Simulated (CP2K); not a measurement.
Runs of CP2K 2026.2 on BaO2. It takes space group I4/mmm (No. 139, tetragonal). Conventional cell: a = 3.802 Å, b = 3.802 Å, c = 6.779 Å, α = 90.00°, β = 90.00°, γ = 90.00°. Ba (site symmetry 4/mmm) has 10 O at 2.65 to 2.79 Å as nearest neighbours. O (site symmetry 4mm) has 1 O at 1.48 Å as nearest neighbours. 

```csv
potentials or basis,ADDED_MOS,gap on the mesh (eV),pressure (GPa),largest force (eV/Å)
"POTENTIAL_UZH Ba GTH-PBE-q10, O GTH-PBE-q6; TZV2P-MOLOPT-PBE-GTH basis",[12],2.19,4.5,(a)
"POTENTIAL_UZH Ba GTH-PBE-q10, O GTH-PBE-q6; TZVP-MOLOPT-PBE-GTH basis",[12],2.19,4.9,0.45
"POTENTIAL_UZH Ba GTH-PBE-q10, O GTH-PBE-q6; DZVP-MOLOPT-PBE-GTH basis",[12],2.14,(c),0.49
"GTH_POTENTIALS Ba GTH-PBE-q10, O GTH-PBE-q6; TZVP-MOLOPT-SR-GTH, TZVP-MOLOPT-GTH basis",[12],2.26,5.8,0.34
"POTENTIAL_UZH Ba GTH-PBE-q10, O GTH-PBE-q6; ccGRB-D basis",[12],3.22,9.2,(b)
"GTH_POTENTIALS Ba GTH-PBE-q10, O GTH-PBE-q6; SZV-MOLOPT-SR-GTH basis",[2],(d),25.4,5.66
"GTH_POTENTIALS Ba GTH-PBE-q10, O GTH-PBE-q6; DZVP-MOLOPT-SR-GTH basis",[12],2.30,6.2,0.49
```

Alike in all rows: task single point; level PBE; no spin polarisation; cell as given; k mesh 10 × 10 × 10; smearing fermi-dirac 0.05 eV.

Problem. Fill in the values left out.

Solution. (a) 0.38; (b) 0.78; (c) 6.6; (d) 1.89.

Caveats: spin-orbit coupling is left out, which moves the levels of the heavy elements; the basis of atomic orbitals isn't converged, which shifts pressures, moduli and gaps; a minimal basis gives rough bond lengths, pressures and levels (some runs); forces of over 1 eV/Å show positions far from the minimum, so gaps and moduli don't describe the material at rest (some runs).

A k mesh can miss the band edges, and the runs leave out spin-orbit coupling on Ba.

Time and hardware: 7 timed runs behind this (PBE single point; inputs of 3 atoms) took 26 s to 5 min of wall time each (median 80 s), on one thread of Arm Neoverse V1. Launch command: `OMP_NUM_THREADS=1 cp2k.psmp -i bao2_scf.inp -o bao2_scf.out`. The hosts were shared, so the times are rough.
